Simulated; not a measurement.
A run on InGaAs$_{2}$ that went wrong

Intended: InGaAs$_{2}$, PBE, plane waves and PAW. The input:

```yaml
crystal:
  lattice:
    - [2.1144150349, 1.2207580896, 6.9005105933]
    - [-2.1144150349, 1.2207580896, 6.9005105933]
    - [0.0, -2.4415161791, 6.9005105933]
  atoms:
    - { symbol: In, position: [0.6155190112, 0.5959354145, 0.6779804362] }
    - { symbol: Ga, position: [0.164123756, 0.0930090913, 0.1015504179] }
    - { symbol: As, position: [-0.0088594889, -0.0048523521, 0.0270661672] }
    - { symbol: As, position: [0.4981864524, 0.4748141808, 0.5253572214] }
basis:
  ecutwfc: 420
kpoints:
  mp_grid: { grid: [6, 6, 6] }
hamiltonian:
  xc: pbe
scf:
  occupations: { method: gaussian, width: 0.1 }
output:
  forces: true
  stress: true
  eigenvalues: true
relax:
  adjacent_minimum: "off"
  f_tol: 0.005
  max_steps: 3
  cell: { stress_tol: 0.05 }
```

Command:

```bash
dft run input.yaml --threads 1 --pin off --max-ram 2560MiB --backend cpu --events-out ev --progress --plain --runs-dir out
```

Output, shortened (HF is the Harris–Foulkes energy, dr2 the density residual in eV):

```text
SCF iter   1: HF=-19093.919889 eV  Δρ=1.85e-3  dr2=7.35e-3
SCF iter   2: HF=-19093.916266 eV  Δρ=9.79e-4  dr2=1.64e-3
SCF iter   3: HF=-19093.916100 eV  Δρ=4.24e-4  dr2=2.44e-4
SCF iter   4: HF=-19093.916059 eV  Δρ=1.94e-4  dr2=6.12e-5
   ...
SCF 1 converged in 8 iterations: F = -19093.916102 eV  dr2 = 7.19e-9
relax step   1: F+E_penalty+E_count = -19093.91610201 eV  Δ(F+E_penalty+E_count) = +0.000e0 eV  max|allowed force component| = 1.334e0 eV/Å  Δτ_max = 0.0000 Å  P = +1.035 GPa  Ω = 106.869 Å³  (8 SCF iters, dr2 threshold 1.00e-7 eV, accepted)
Crystal: 4 atoms, lattice volume = 105.985 Å³
Basis set: ecut = 420 eV, 2045 PW (Γ), FFT grids on a1−a3, a2−a3, a3, exchange–correlation on 60×60×100 points (8 copies of the dense FFT grid, shifted against one another)
Initial density: handed on by an earlier stage of this run
SCF 2 converged in 8 iterations: F = -19094.157665 eV  dr2 = 1.35e-7
relax step   2: F+E_penalty+E_count = -19094.15766493 eV  Δ(F+E_penalty+E_count) = -2.416e-1 eV  max|allowed force component| = 4.300e-1 eV/Å  Δτ_max = 0.1955 Å  P = +0.162 GPa  Ω = 105.985 Å³  energy of the carried Pulay correction = +1.824e-4 eV  (8 SCF iters, dr2 threshold 4.00e-7 eV, accepted)
Crystal: 4 atoms, lattice volume = 107.247 Å³
Basis set: ecut = 420 eV, 2111 PW (Γ), FFT grids on a1−a3, a2−a3, a3, exchange–correlation on 60×60×100 points (8 copies of the dense FFT grid, shifted against one another)
SCF iter   9: HF=-19094.189087 eV  Δρ=7.54e-7  dr2=8.02e-10
SCF iter  10: HF=-19094.189087 eV  Δρ=2.47e-7  dr2=8.42e-11
SCF iter  11: F=-19094.189087 eV  HF=-19094.189087 eV  Δρ=9.32e-8  dr2=1.50e-11
SCF 3 converged in 11 iterations: F = -19094.189087 eV  dr2 = 1.50e-11
relax step   3: F+E_penalty+E_count = -19094.18908728 eV  Δ(F+E_penalty+E_count) = -3.142e-2 eV  max|allowed force component| = 9.495e-2 eV/Å  Δτ_max = 0.0599 Å  P = -0.287 GPa  Ω = 107.247 Å³  energy of the carried Pulay correction = -7.757e-5 eV  (11 SCF iters, accepted)
Step failed. What follows is not a result of the run: it is the report of the last solve that finished, which converged after 11 SCF iterations.
Free energy (F): -19094.189087 eV
E sigma→0 (E₀):  -19094.188667 eV
Entropy (-TS):   -0.000840 eV (-0.210 meV/atom)
Fermi energy:    7.249835 eV
--- Forces (eV/Å), atoms counted from 1 ---
  atom   1  In     0.01819314     0.00182830     0.04961716
  atom   2  Ga    -0.09495175    -0.08549207    -0.05455930
  atom   3  As     0.01932295     0.05579129     0.04701104
  atom   4  As     0.05743592     0.02787237    -0.04206961
--- Stress (GPa, compression-positive) ---
       -0.582542      -0.083087       0.034553
       -0.083087      -0.286123      -0.086561
        0.034553      -0.086561      -0.091496
  P = ⅓ Tr σ = -0.3201 GPa (-3.201 kbar)
```

Task: Name the fault and the cure.

Result: The fault is a relaxation cut at too few steps. Forces or stress still stood over their tolerances at the last step allowed. The cure is more steps.

Fix:

```diff
 relax:
-  max_steps: 3
+  max_steps: 100
```

Result of the mended run: no gap, a largest force of 0.002 eV/Å.

Time of the mended run: 5 min on 1 thread of Arm Neoverse V1, with other jobs on the host, peak memory 0.59 GiB.